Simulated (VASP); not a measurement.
Here is a VASP 6.6.1 calculation.

Contents of INCAR:

```
SYSTEM = Te2Pd
PREC = Accurate
ENCUT = 300
EDIFF = 1E-6
ISMEAR = 1
SIGMA = 0.1
LREAL = .False.
LASPH = .True.
NELM = 80
ALGO = Normal
ISIF = 3
LWAVE = .False.
LCHARG = .False.
GGA = PE
IBRION = 2
NSW = 90
EDIFFG = -0.01
```

File KPOINTS:

```
Automatic mesh
0
Gamma
  6 6 4
  0 0 0
```

File POSCAR:

```
Te2Pd
1.0
    4.0365000000      0.0000000000      0.0000000000
   -2.0182500000      3.4957115424      0.0000000000
    0.0000000000      0.0000000000      5.1262000000
Te Pd
2 1
Direct
    0.3333333333      0.6666666667      0.2500000000
    0.6666666667      0.3333333333      0.7500000000
    0.0000000000      0.0000000000      0.0000000000
```

Potentials or basis: VASP PAW PBE potentials, release 64 (Te, Pd).

Command:

```bash
$ cat potpaw_PBE.64/Te/POTCAR potpaw_PBE.64/Pd/POTCAR > POTCAR
$ mpirun -np 1 vasp_std > vasp.out
```

**Question.** Estimate the space group after relaxing (to 0.05 Å).

**Answer.** P-3m1 (No. 164).

**Question.** Estimate the relaxed cell.

**Answer.** a = 4.102 Å, b = 4.102 Å, c = 5.209 Å, α = 90.00°, β = 90.00°, γ = 120.00°.

**Question.** Estimate the relaxed volume.

**Answer.** 25.31 Å³/atom.

**Question.** Predict the band gap on the k mesh.

**Answer.** None (metal or under the smearing width).

Final structure:
```
Te Pd
1.0
     4.10232    0.00000    0.00000
    -2.05116    3.55271    0.00000
     0.00000    0.00000    5.20905
Te Pd
2 1
Direct
  0.33333 0.66667 0.26144
  0.66667 0.33333 0.73856
  0.00000 0.00000 0.00000
```

Caveat: the cutoff is under 1.25 times the usual one of these potentials, so pressure, stress and relaxed cells hold a basis-set (Pulay) error. PBE usually gives volumes a little too large and moduli too small.

Run time: the PBE cell relaxation behind this (3 atoms in its input) needed 49 s of wall time on one MPI rank of Intel Xeon Platinum 8488C (Sapphire Rapids). The host was shared, so the time is rough.
